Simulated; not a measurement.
Input and command of a calculation (plane waves; scalar-relativistic PAW potentials unless the input names others):

```yaml
crystal:
  lattice:
    - [3.2582755671, 0.0, 0.0]
    - [-1.6291377836, 2.8217494137, 0.0]
    - [0.0, 0.0, 7.4464314005]
  atoms:
    - { symbol: Cd, position: [0.0, 0.0, 0.0] }
    - { symbol: Cd, position: [0.6666666667, 0.3333333333, 0.3333333333] }
    - { symbol: Cd, position: [0.3333333333, 0.6666666667, 0.6666666667] }
basis:
  ecutwfc: 420
kpoints:
  mp_grid: { grid: [18, 18, 8] }
hamiltonian:
  xc: pbe
  hubbard: { sites: [{ species: Cd, l: p, u_eff: -5.0 }] }
scf:
  occupations: { method: gaussian, width: 0.1 }
  max_iter: 100
output:
  forces: true
  eigenvalues: true
  stress: true
```

```bash
dft run input.yaml --threads 1 --pin off --max-ram 1331MiB --backend cpu --events-out ev --progress --plain --runs-dir out
```

Abridged log:
```
Basis set: ecut = 420 eV, 1369 PW (Γ), exchange–correlation on 48×48×100 points (8 copies of the dense FFT grid, shifted against one another)
Bands: 36, of which v1, the nominal top of the filled ones, is band 30 counted from 1 (29 counted from 0)
Symmetry: 36 space group operations
k-points: 266 of 2592
SCF iter   1: F=—  HF=-24775.010063 eV  |F-HF|=—  |Δ(HF+E_count)|=         —  Δρ=3.78e-2  dr2=1.27e0  ethr=2.12e-3  ⟨swp⟩=1.0  Hψ=45476  notcnv=0
SCF iter   2: F=—  HF=-24772.219924 eV  |F-HF|=—  |Δ(HF+E_count)|=    2.79e0  Δρ=1.79e-2  dr2=2.62e-1  ethr=2.12e-3  ⟨swp⟩=2.6  Hψ=16169  notcnv=0  defer=12
SCF iter   3: F=—  HF=-24771.556695 eV  |F-HF|=—  |Δ(HF+E_count)|=   6.63e-1  Δρ=4.91e-3  dr2=1.91e-2  ethr=4.36e-4  ⟨swp⟩=2.0  Hψ=12943  notcnv=0  defer=330
SCF iter   4: F=—  HF=-24771.557420 eV  |F-HF|=—  |Δ(HF+E_count)|=   7.25e-4  Δρ=2.73e-3  dr2=3.84e-3  ethr=3.18e-5  ⟨swp⟩=2.1  Hψ=13981  notcnv=0  defer=333
SCF iter   5: F=—  HF=-24771.558326 eV  |F-HF|=—  |Δ(HF+E_count)|=   9.06e-4  Δρ=3.32e-4  dr2=6.55e-5  ethr=6.40e-6  ⟨swp⟩=2.9  Hψ=16375  notcnv=0  defer=333
SCF iter   6: F=—  HF=-24771.558353 eV  |F-HF|=—  |Δ(HF+E_count)|=   2.72e-5  Δρ=8.91e-5  dr2=6.28e-6  ethr=1.09e-7  ⟨swp⟩=2.9  Hψ=13994  notcnv=0  defer=333
SCF iter   7: F=—  HF=-24771.558355 eV  |F-HF|=—  |Δ(HF+E_count)|=   1.79e-6  Δρ=2.53e-5  dr2=3.73e-7  ethr=1.05e-8  ⟨swp⟩=2.0  Hψ=10053  notcnv=0  defer=333
SCF iter   8: F=-24771.558355 eV  HF=-24771.558355 eV  |F-HF|=3.79e-9  |Δ(HF+E_count)|=   8.06e-8  Δρ=4.05e-6  dr2=6.96e-9  ethr=1.67e-10  ⟨swp⟩=8.2  Hψ=34392  notcnv=0
SCF 1 converged in 8 iterations: F = -24771.558355 eV  dr2 = 6.96e-9
SCF converged after 8 iterations
Free energy (F): -24771.558355 eV
Harris-Foulkes:  -24771.558355 eV  (|F-HF|=3.79e-9)
Internal energy: -24771.552923 eV  (E = F + TS)
E sigma→0 (E₀):  -24771.555639 eV
Entropy (-TS):   -0.005432 eV (-1.811 meV/atom)
Fermi energy:    12.804513 eV
--- Forces (eV/Å), atoms counted from 1 ---
  atom   1  Cd     0.00000000     0.00000000     0.00000000
  atom   2  Cd     0.00000000     0.00000000     0.00000000
  atom   3  Cd     0.00000000     0.00000000     0.00000000
--- Stress (GPa, compression-positive) ---
       -5.316160       0.000000       0.000000
        0.000000      -5.316160       0.000000
        0.000000       0.000000      -5.037904
  P = ⅓ Tr σ = -5.2234 GPa (-52.234 kbar)
Occupation matrices written to <dir>
```

**Question.** What is wrong with this input?

**Answer.** The fault is an enormous or negative U (hamiltonian.hubbard: not typed → {"sites": [{"species": "Cd", "l": "p", "u_eff": -5.0}]}, the first being the value of the sound run). Setting it back cures it. The run converged all the same, with an energy at zero smearing 2.7 eV/atom below the reference's (the Hamiltonian itself differs), pressure -5.22 GPa, largest force 0.000 eV/Å, no gap on the mesh, so convergence alone doesn't show that an input is right. A reference run on usual settings, whose relaxation ended at this geometry, converged, and the end of its own relaxation has pressure 0.06 GPa, largest force 0.000 eV/Å, no gap on the mesh.

Run times: of two timed runs behind this (inputs of 3 atoms), the shorter took 67 s of wall time and the longer 3.2 min, on one thread (processor not recorded). Of these: PBE cell relaxation, 3.2 min. The program was a development build.
